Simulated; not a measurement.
**PdAu(001) (R-3m bulk, slab 12 Å thick): simulated STM**

Aim: relax PdAu(001) (R-3m bulk, slab 12 Å thick), then simulate its STM images at several biases.

Program: an electronic-structure code. Level of theory: DFT PBE, scalar-relativistic, plane waves, PAW. These are calculated values, not measurements.

### Step 1. The starting structure

The structure is trigonal, space group P3m1 (No. 156). The conventional cell has a = 2.852 Å, b = 2.852 Å, c = 31.530 Å, α = 90.00°, β = 90.00°, γ = 120.00°. Pd (site symmetry 3m) is surrounded by 3 Au at 2.83 Å and 6 Pd at 2.85 Å. Around Au (site symmetry 3m) lie 6 Pd at 2.83 Å and 6 Au at 2.85 Å. Pd (site symmetry 3m) has 6 Au at 2.83 Å and 6 Pd at 2.85 Å as nearest neighbours. Au (site symmetry 3m) is surrounded by 3 Pd at 2.83 Å and 6 Au at 2.85 Å.

Coordinates:

```
Pd Au
1.0
     2.85245    0.00000    0.00000
    -1.42623    2.47030    0.00000
     0.00000    0.00000   31.52966
Pd Au
3 3
Cartesian
  0.0000 1.6469 10.0000
  0.0000 0.0000 14.6119
  1.4262 0.8234 19.2237
  1.4262 0.8234 12.3059
  0.0000 1.6469 16.9178
  0.0000 0.0000 21.5297
```

Slab cut from the bulk at the bulk's listed lattice constants, lower half held.

### Step 2. Relaxing the atoms

Contents of input.yaml:

```yaml
crystal:
  lattice:
    - [2.85245268, 0.0, 0.0]
    - [-1.42622634, 2.47029648, 0.0]
    - [0.0, 0.0, 31.5296602685]
  atoms:
    - { symbol: Pd, position: [0.33333333, 0.66666667, 0.3171616793] }
    - { symbol: Au, position: [0.66666667, 0.33333333, 0.3902970114] }
    - { symbol: Pd, position: [0.0, 0.0, 0.463432334] }
    - { symbol: Au, position: [0.33333333, 0.66666667, 0.536567666] }
    - { symbol: Pd, position: [0.66666667, 0.33333333, 0.6097029886] }
    - { symbol: Au, position: [0.0, 0.0, 0.6828383207] }
basis:
  ecutwfc: 420.0
  fft_grid_basis: typed
kpoints:
  mp_grid: { grid: [12, 12, 1] }
hamiltonian:
  xc: pbe
scf:
  occupations: { method: gaussian, width: 0.1 }
output:
  forces: true
  eigenvalues: true
efield:
  axis: 3
  dipole_correction: true
  ramp_width: 0.04
relax:
  adjacent_minimum: "off"
  f_tol: 0.04
  max_steps: 40
  constraints: [{ sites: [0, 1, 2] }]
```

Command:

```bash
dft run input.yaml --threads 1 --pin off --max-ram 2211MiB --backend cpu --events-out ev --progress --plain --runs-dir out
```

What it wrote, shortened:

```text
Warning: RAYON_NUM_THREADS=1 ignored (pool sized by the plan → 1); use --threads N
[...]
Pseudopotentials: kind: paw
Pseudopotential: Pd, paw, valence charge 18, recommended cutoff 420 eV (normal), Pd.paw
Pseudopotential: Au, paw, valence charge 19, recommended cutoff 420 eV (normal), Au.paw
Functional definition: PBE
[...]
Crystal: 6 atoms, lattice volume = 222.171 Å³
Basis set: ecut = 420 eV, 4377 PW (Γ), exchange–correlation on 40×40×432 points (8 copies of the dense FFT grid, shifted against one another)
Bands: 67, of which v1, the nominal top of the filled ones, is band 56 counted from 1 (55 counted from 0)
Symmetry: 6 space group operations
Space group: P3m1 (ITA 156), of the structure as read, at distance tolerance 6.1e-5 Å
k-points: 19 of 144 (time reversal used)
[...]
SCF iter   1: F=—  HF=-60365.972873 eV  |F-HF|=—  |Δ(HF+E_count)|=         —  Δρ=6.50e-3  dr2=6.38e-1  ethr=1.77e-3  p=0.014 e·Å  D=1.13e-2 V/Å  ΔV_dip=-0.36 eV  dr2_dipole=4.07e-3  V_vac-E_F(+/−)=4.71/5.07 eV  ⟨swp⟩=8.2  Hψ=5460  notcnv=0  defer=32
[...]
relax step   1: F+E_penalty+E_count = -60365.96091352 eV  Δ(F+E_penalty+E_count) = +0.000e0 eV  max|allowed force component| = 2.193e-1 eV/Å  Δτ_max = 0.0000 Å  (6 SCF iters, dr2 threshold 4.00e-5 eV, accepted)
[...]
SCF converged after 9 iterations
Free energy (F): -60365.971683 eV
[...]
E sigma→0 (E₀):  -60365.963291 eV
Entropy (-TS):   -0.016784 eV (-2.797 meV/atom)
Fermi energy:    5.572429 eV
Dipole field:    D = 0.003587 V/Å  (p = 0.004404 e·Å, saw-weighted, corrected)
Work function:   Φ+ = 5.1779 eV   Φ− = 5.2910 eV
Levels:          The Fermi level and band energies are counted from a zero that moves with the ramp; work functions are not
[...]
--- Forces (eV/Å), atoms counted from 1 ---
  atom   1  Pd     0.00000000     0.00000000    -0.13560106
  atom   2  Au     0.00000000     0.00000000    -0.03704970
  atom   3  Pd     0.00000000     0.00000000     0.17204410
  atom   4  Au     0.00000000     0.00000000    -0.00492064
  atom   5  Pd     0.00000000     0.00000000    -0.00925786
  atom   6  Au    -0.00000000     0.00000000     0.01478121
[...]
--- Band table (eV; the first three rows and the last of 19) ---
[...]
--- Relaxed structure (3 steps of the walk, 3 accepted, 0 SCFs on fresh bases) ---
  F+E_penalty+E_count = -60365.97168261 eV   max|allowed force component| = 1.478e-2 eV/Å
  atoms:
    - { symbol: Pd, position: [0.33333333333333337, 0.6666666666666667, 0.3171616793] }
    - { symbol: Au, position: [0.6666666666666667, 0.33333333333333337, 0.39029701140000006] }
    - { symbol: Pd, position: [0.0, 0.0, 0.463432334] }
    - { symbol: Au, position: [0.33333333333333337, 0.6666666666666667, 0.5375896510254489] }
    - { symbol: Pd, position: [0.6666666666666667, 0.33333333333333337, 0.611875354967295] }
    - { symbol: Au, position: [-3.879517273430794e-34, -4.1580540817534885e-34, 0.6864361672454143] }
```

It took 29 s on 1 thread of AMD EPYC 9R45 (Zen 5), shared host; peak memory 0.6 GiB.

The steps of the relaxation:

| step | E - E(step 1) (eV/cell) | largest force component (eV/Å) |
| --- | --- | --- |
| 1 | 0.0000 | 0.2193 |
| 2 | -0.0064 | 0.1442 |
| 3 | -0.0108 | 0.0148 |

Step 1 is the start.

A dipole layer in the vacuum cancels the field that periodic copies would set up if the slab's two faces differ.

Atoms 1, 2, 3, counted from 1, stay fixed.

Read from this run: work function 5.18 eV (top face), 5.29 eV (bottom face).

### Step 3. Densities by energy window

The windows are in eV from the zero of bias; a denser mesh resolves them.

Contents of input.yaml:

```yaml
crystal:
  lattice:
    - [2.85245268, 0.0, 0.0]
    - [-1.42622634, 2.47029648, 0.0]
    - [0.0, 0.0, 31.5296602685]
  atoms:
    - { symbol: Pd, position: [0.3333333336, 0.6666666672, 0.3171616793] }
    - { symbol: Au, position: [0.6666666664, 0.3333333336, 0.3902970114] }
    - { symbol: Pd, position: [0.0, 0.0, 0.463432334] }
    - { symbol: Au, position: [0.3333333336, 0.6666666672, 0.537589651] }
    - { symbol: Pd, position: [0.6666666664, 0.3333333336, 0.611875355] }
    - { symbol: Au, position: [0.0, 0.0, 0.6864361672] }
basis:
  ecutwfc: 420.0
  fft_grid_basis: typed
kpoints:
  mp_grid: { grid: [21, 21, 1] }
hamiltonian:
  xc: pbe
scf:
  occupations: { method: gaussian, width: 0.1 }
output:
  forces: true
  eigenvalues: true
  band_densities:
    - { e_range: [-2.0, -1.0] }
    - { e_range: [-1.0, -0.5] }
    - { e_range: [-0.5, -0.25] }
    - { e_range: [-0.25, 0.0] }
    - { e_range: [0.0, 0.25] }
    - { e_range: [0.25, 0.5] }
    - { e_range: [0.5, 1.0] }
    - { e_range: [1.0, 1.5] }
  band_residual_tolerance: 1.0e-05
  write_potential: true
  elf: true
  write_density: true
  volumetric_format: npy
efield:
  axis: 3
  dipole_correction: true
  ramp_width: 0.04
checkpoint:
  read: start.run
  write: ck
  compress: false
  write_wavefunctions: false
  write_every: 100000
```

Command:

```bash
dft run input.yaml --threads 1 --pin off --max-ram 2211MiB --backend cpu --events-out ev --progress --plain --runs-dir out
```

What it wrote:

```text
Warning: RAYON_NUM_THREADS=1 ignored (pool sized by the plan → 1); use --threads N
Engine: dft, x86_64-unknown-linux-gnu
[... 4 set-up lines as earlier in the session ...]
  parameter kappa = 0.804
  parameter beta = 0.06672455060314922
  exchange = pbe_x(kappa = kappa, mu = beta*pi^2/3)
  correlation = pbe_c(beta = beta)
Crystal: 6 atoms, lattice volume = 222.171 Å³
Basis set: ecut = 420 eV, 4377 PW (Γ), exchange–correlation on 40×40×432 points (8 copies of the dense FFT grid, shifted against one another)
Bands: 67, of which v1, the nominal top of the filled ones, is band 56 counted from 1 (55 counted from 0)
[... 2 set-up lines as earlier in the session ...]
k-points: 48 of 441 (time reversal used)
Non-local potential: Pd, projectors of the file, l = 0: 2, l = 1: 2, l = 2: 2, l = 3: 1
Non-local potential: Au, projectors of the file, l = 0: 3, l = 1: 2, l = 2: 2, l = 3: 1
PAW form: soft (Blöchl's): semilocal exchange-correlation on the pseudo side does not see the compensation charge
PAW one-centre angular grid: Pd, 590 points (default); XC on 64 Gauss nodes
PAW one-centre angular grid: Au, 590 points (default); XC on 64 Gauss nodes
Initial density: read from a saved state, or passed on in memory by an earlier SCF of this step, an earlier step, the calling program or the single point that the run made first
Stability of the state it starts from, as read at its close in the unpolarized treatment: not read negative (Ritz values of 1 − χ₀K, real part plus size of imaginary part, from 1.0 to 1.1, by its mixing steps under the symmetry group of the SCF that read it)
Initial wavefunctions: pseudopotential atomic-orbital guess
Functional: x = pbe(κ = 0.804, μ = 0.2195149727645171), c = pbe(β = 0.06672455060314922)
iter 1 solved again at ethr=2.20e-4 eV; its pass at ethr=3.10e-3 eV (dr2=2.45e-1 eV) is discarded
SCF iter   1: F=—  HF=-60365.976310 eV  |F-HF|=—  |Δ(HF+E_count)|=         —  Δρ=2.87e-3  dr2=2.47e-1  ethr=2.20e-4  p=0.004 e·Å  D=3.60e-3 V/Å  ΔV_dip=-0.11 eV  dr2_dipole=9.99e-2  V_vac-E_F(+/−)=5.22/5.33 eV  ⟨swp⟩=2.9  Hψ=17816  notcnv=0
efield: sawtooth ramp at fractional position 0.9800 (handed on by an earlier solve), width 0.0400; the density the first Hamiltonian is built on has a dipole p = 0.004 e·Å; the dipole correction subtracts the counter field D = 3.60e-3 V/Å, which shifts the + side's vacuum level by -0.11 eV against the − side's; the planar-averaged density in the ramp window peaks in size at 5.7e-6 e/Å³
preconditioner: auto → LDOS  [metal: Δε(μ)=0.013 eV  Ē_g=8.267 eV  σ=0.100 eV  W_gap=0.07  n_scr=24 (ndim 8)  ℏωp=19.8 eV  f_vac=0.527  D(μ)=3.31/eV (n_scr^D=16)  β→1.0]
SCF iter   2: F=—  HF=-60365.973999 eV  |F-HF|=—  |Δ(HF+E_count)|=   2.31e-3  Δρ=7.99e-4  dr2=1.46e-2  ethr=2.20e-4  p=0.001 e·Å  D=1.09e-3 V/Å  ΔV_dip=-0.03 eV  dr2_dipole=3.98e-3  V_vac-E_F(+/−)=5.17/5.21 eV  ⟨swp⟩=2.1  Hψ=3823  notcnv=0  defer=7
SCF iter   3: F=—  HF=-60365.975258 eV  |F-HF|=—  |Δ(HF+E_count)|=   1.26e-3  Δρ=2.97e-4  dr2=2.09e-3  ethr=1.31e-5  p=0.002 e·Å  D=1.88e-3 V/Å  ΔV_dip=-0.06 eV  dr2_dipole=1.23e-4  V_vac-E_F(+/−)=5.23/5.29 eV  ⟨swp⟩=1.9  Hψ=3521  notcnv=0  defer=24
SCF iter   4: F=—  HF=-60365.975194 eV  |F-HF|=—  |Δ(HF+E_count)|=   6.40e-5  Δρ=7.72e-5  dr2=6.54e-5  ethr=1.88e-6  p=0.002 e·Å  D=1.73e-3 V/Å  ΔV_dip=-0.05 eV  dr2_dipole=1.60e-5  V_vac-E_F(+/−)=5.20/5.26 eV  ⟨swp⟩=1.9  Hψ=3833  notcnv=0  defer=24
SCF iter   5: F=—  HF=-60365.975485 eV  |F-HF|=—  |Δ(HF+E_count)|=   2.91e-4  Δρ=2.64e-5  dr2=2.03e-6  ethr=5.89e-8  p=0.002 e·Å  D=1.74e-3 V/Å  ΔV_dip=-0.05 eV  dr2_dipole=2.76e-7  V_vac-E_F(+/−)=5.20/5.26 eV  ⟨swp⟩=2.6  Hψ=5047  notcnv=0  defer=24
SCF iter   6: F=—  HF=-60365.975495 eV  |F-HF|=—  |Δ(HF+E_count)|=   9.57e-6  Δρ=9.44e-6  dr2=5.17e-7  ethr=1.83e-9  p=0.002 e·Å  D=1.75e-3 V/Å  ΔV_dip=-0.06 eV  dr2_dipole=1.10e-7  V_vac-E_F(+/−)=5.20/5.26 eV  ⟨swp⟩=2.6  Hψ=5558  notcnv=0  defer=24
iter 7 met the thresholds in force, and the SCF goes on: an eigenvalue changes by 20.23 meV, over its tolerance of 10.00 meV (output.eigenvalues, Limitations)
SCF iter   7: F=-60365.975497 eV  HF=-60365.975497 eV  |F-HF|=3.53e-7  |Δ(HF+E_count)|=   1.69e-6  Δρ=2.80e-6  dr2=6.24e-8  ethr=9.01e-11  p=0.002 e·Å  D=1.74e-3 V/Å  ΔV_dip=-0.05 eV  dr2_dipole=3.73e-8  V_vac-E_F(+/−)=5.20/5.26 eV  ⟨swp⟩=22.4  Hψ=31028  notcnv=0
SCF iter   8: F=-60365.975497 eV  HF=-60365.975497 eV  |F-HF|=5.69e-8  |Δ(HF+E_count)|=   3.87e-7  Δρ=9.29e-7  dr2=2.34e-9  ethr=5.62e-11  p=0.002 e·Å  D=1.75e-3 V/Å  ΔV_dip=-0.06 eV  dr2_dipole=6.06e-11  V_vac-E_F(+/−)=5.20/5.26 eV  ⟨swp⟩=17.5  Hψ=24897  notcnv=0
SCF 1 converged in 8 iterations: F = -60365.975497 eV  dr2 = 2.34e-9
NSCF: frozen V_eff on 5 k-points
efield: sawtooth ramp at fractional position 0.9800 (kept from the solve that this one continues, or follows in the run), width 0.0400; the density the first Hamiltonian is built on has a dipole p = 0.002 e·Å; the dipole correction subtracts the counter field D = 1.75e-3 V/Å, which shifts the + side's vacuum level by -0.06 eV against the − side's; the planar-averaged density in the ramp window peaks in size at 5.7e-6 e/Å³
WARN: The output density's exchange-correlation potential varies sharply where the density is thin. Do not read a vacuum level from v_tot or v_xc, or from such a field of the output density. On a cell that repeats whose density bears no net charge and no dipole along the vacuum's axis use v_es (v_loc + v_h of the components); under efield.dipole_correction with no amplitude use v_es + v_field, which holds any external_charges[].barrier, or the levels of the report's work_function block, which leave it out; under a non-zero efield.amplitude the vacuum is tilted and has no level; on a cell that repeats and bears such a dipole with no correction it is tilted too, and efield.dipole_correction with no amplitude gives each side of its ramp a level where efield: is served; in a cell that repeats whose density bears a net charge (total_charge, or a fill off its count) it is curved and has none; of a slab under crystal.periodic whose density bears no net charge use v_es, which has a level on each side, short of where the two are joined; of another it falls or rises all the way out and has none; of a slab beside external_charges read slab_vacuum_level instead, which it has where they leave it neutral. The grid or the basis barely resolves most such structure, and the values can differ between equally converged runs; as a rule a tighter scf.convergence.dr2_threshold does not remove it. Where the density itself ripples (under the LDA too) a higher basis.ecutwfc lessens it. The files hold the spikes' plane waves up to the density's cutoff. Files: v_tot_of_output_density and the like, and their columns of v_z.tsv (output.write_potential); v_xc_of_output_density and the like, and their columns of v_comp_z.tsv (output.write_potential_components). Measured: with its Gaussian average of σ = 0.25 Å subtracted twice, the exchange-correlation potential is over 0.1 eV at 40 of the grid points where the equally averaged density (valence and model cores) is under 1e-3 e/Å³, and 0.185 eV at the most among them, at an averaged density of 3.4e-9 e/Å³. The input density's (outcome.potential() and, of a run that writes arrays, v_tot and v_xc) is over 0.1 eV, so measured, at 51 points of its own thin density, 0.363 eV at the most. See output.write_potential in the manual, Limitations
SCF converged after 8 iterations
an eigenvalue changed by more than its tolerance at an iteration that met the thresholds in force, so the SCF went on 1 time: the last check found none over its tolerance
Free energy (F): -60365.975497 eV
Harris-Foulkes:  -60365.975497 eV  (|F-HF|=5.69e-8)
Internal energy: -60365.957477 eV  (E = F + TS)
E sigma→0 (E₀):  -60365.966487 eV
Entropy (-TS):   -0.018020 eV (-3.003 meV/atom)
Fermi energy:    5.555970 eV
Dipole field:    D = 0.001738 V/Å  (p = 0.002134 e·Å, saw-weighted, corrected)
Work function:   Φ+ = 5.2042 eV   Φ− = 5.2591 eV
Levels:          The Fermi level and band energies are counted from a zero that moves with the ramp; work functions are not
--- Per-component energies (eV) ---
  E_band       = -2595.463662
  E_kinetic    = 3353.579304
  E_local      = -272626.802021  (includes V_loc(G=0)·N_el)
  E_nonlocal   = 876.551573
  E_hartree    = 134666.553184
  E_xc         = -1187.262360
  E_vxc        = -1456.631246  (∫ρ·V_xc dr)
  E_paw        = -40372.422395  (= ΣΔE_a)
  E_vpaw       = -2075.247455  (= ΣTr[D̂ρ^β])
  E_aug_tail   = 0.005147  (compensation charges beyond the density's cutoff)
  E_efield     = 0.000002  (sawtooth field / dipole correction)
  E_vefield    = -0.012962  (∫n·V_field dr)
  E_ewald      = 114923.840089
  E_smearing   = -0.018020  (= −TS)
  E_closure    = -0.000000  (closes the sum)
  Σ components = -60365.975497   (vs F -60365.975497, Δ=0.00e0)
--- Forces (eV/Å), atoms counted from 1 ---
  atom   1  Pd    -0.00000000     0.00000000    -0.13133210
  atom   2  Au     0.00000000     0.00000000    -0.02747637
  atom   3  Pd     0.00000000     0.00000000     0.17610343
  atom   4  Au     0.00000000     0.00000000    -0.02273522
  atom   5  Pd    -0.00000000     0.00000000    -0.01373579
  atom   6  Au     0.00000000     0.00000000     0.01914352
  max |Σ_I F_I| component: 3.25e-5 eV/Å
--- Band table (eV; the first three rows and the last of 48) ---
  k-point 0: bands = ["-99.4142", "-99.3385", "-99.2159", "-78.0985", "-78.0400", "-77.8227", "-50.8541", "-50.7900", "-50.7759", "-50.7759", "-50.7007", "-50.7007", "-50.6120", "-50.6120", "-50.5874", "-43.8102", "-43.7382", "-43.7382", "-43.7362", "-43.6917", "-43.6917", "-43.5345", "-43.5345", "-43.3968", "-2.6541", "-2.2461", "-1.8049", "-0.1107", "0.1658", "0.6737", "1.5401", "1.5401", "1.6241", "1.6241", "1.7603", "1.7603", "1.8821", "2.4152", "2.5763", "2.6297", "2.6297", "2.8978", "2.8978", "3.2522", "3.2522", "3.2552", "3.6203", "3.6203", "3.8481", "3.8481", "3.9521", "3.9521", "4.2396", "4.8188", "4.8188", "5.0635", "5.0635", "5.2743", "5.2743", "5.8173", "6.5690", "10.5232", "10.6568", "11.2713", "11.7446", "12.6782", "12.9642"]
  k-point 1: bands = ["-99.4140", "-99.3383", "-99.2157", "-78.0981", "-78.0395", "-77.8222", "-50.8535", "-50.7894", "-50.7802", "-50.7769", "-50.7051", "-50.7018", "-50.6163", "-50.6131", "-50.5868", "-43.8097", "-43.7430", "-43.7394", "-43.7356", "-43.6965", "-43.6929", "-43.5393", "-43.5357", "-43.3962", "-2.5800", "-2.1721", "-1.7292", "-0.0646", "0.2101", "0.7157", "1.5041", "1.5797", "1.5867", "1.6714", "1.7236", "1.8076", "1.8849", "2.4327", "2.5689", "2.5902", "2.6360", "2.7654", "2.8977", "3.0462", "3.2472", "3.4644", "3.5830", "3.6453", "3.8280", "3.8682", "3.9040", "3.9749", "4.2089", "4.8182", "4.8448", "5.0233", "5.0626", "5.1653", "5.2718", "6.0840", "6.8278", "10.5748", "10.7094", "11.3267", "11.7819", "12.7222", "13.0139"]
  k-point 2: bands = ["-99.4134", "-99.3377", "-99.2150", "-78.0966", "-78.0380", "-77.8207", "-50.8520", "-50.7928", "-50.7879", "-50.7801", "-50.7177", "-50.7050", "-50.6289", "-50.6163", "-50.5854", "-43.8079", "-43.7569", "-43.7428", "-43.7339", "-43.7104", "-43.6963", "-43.5532", "-43.5392", "-43.3944", "-2.3621", "-1.9554", "-1.5080", "0.0665", "0.3332", "0.8243", "1.4072", "1.4667", "1.6268", "1.7237", "1.8109", "1.8737", "1.9472", "2.3705", "2.4179", "2.5470", "2.6486", "2.6962", "2.8373", "2.8885", "3.2260", "3.4492", "3.5420", "3.7230", "3.7333", "3.9193", "3.9356", "4.0460", "4.1739", "4.7594", "4.8147", "4.8302", "5.0595", "5.2652", "5.4320", "6.5945", "7.4099", "10.7265", "10.8680", "11.4928", "11.8949", "12.8600", "13.1629"]
  k-point 47: bands = ["-99.4034", "-99.3277", "-99.2050", "-78.0735", "-78.0149", "-77.7975", "-50.9118", "-50.9118", "-50.8370", "-50.8370", "-50.8277", "-50.7634", "-50.7481", "-50.7477", "-50.5615", "-43.8880", "-43.8880", "-43.8417", "-43.8417", "-43.7802", "-43.7061", "-43.6845", "-43.6842", "-43.3667", "0.6758", "0.7537", "0.8497", "1.0312", "1.0915", "1.1202", "1.2040", "1.2857", "1.2975", "1.3762", "1.4872", "1.5390", "1.8409", "1.8758", "1.9158", "3.1474", "3.1983", "3.6530", "3.6849", "3.8514", "3.8519", "3.8849", "3.9631", "4.1359", "4.2666", "4.5707", "4.6751", "5.0588", "5.0876", "5.0962", "9.4409", "9.5583", "9.5588", "11.0332", "11.0629", "11.1015", "11.3801", "11.5287", "11.9323", "12.7721", "13.2611", "13.4151", "13.9518"]
--- Band densities, each state counted as filled ---
  window                                       electrons  max residual (eV)  cut levels
  e_range: [-2, -1]                            11.151927             3.5e-9           0
  e_range: [-1, -0.5]                           6.394558             3.5e-9           0
  e_range: [-0.5, -0.25]                        3.419501             3.5e-9           0
  e_range: [-0.25, 0]                           1.523810             5.0e-9           0
  e_range: [0, 0.25]                            0.680272             4.5e-6           0
  e_range: [0.25, 0.5]                          0.467120             3.4e-6           0
  e_range: [0.5, 1]                             0.897959             3.2e-6           0
  e_range: [1, 1.5]                             1.092971             3.5e-6           0
```

It took 36 s on 1 thread of AMD EPYC 9R45 (Zen 5), shared host; peak memory 0.79 GiB.

From the log: work function 5.20 eV (top face), 5.26 eV (bottom face).

band_densities.tsv:

```
# window	n_electrons	max_residual_ev	n_cut_levels
# fermi_ev = 5.555970
# range_zeros_ev = 5.555970
# range_zeros_ev: from where a range's energies are measured, in spin up and in spin down where the run solves two channels
e_range_-2_-1	11.151927	3.512e-9	0
e_range_-1_-0.5	6.394558	3.476e-9	0
e_range_-0.5_-0.25	3.419501	3.487e-9	0
e_range_-0.25_0	1.523810	5.020e-9	0
e_range_0_0.25	0.680272	4.509e-6	0
e_range_0.25_0.5	0.467120	3.436e-6	0
e_range_0.5_1	0.897959	3.242e-6	0
e_range_1_1.5	1.092971	3.493e-6	0
```

[end of part 1 of 2]
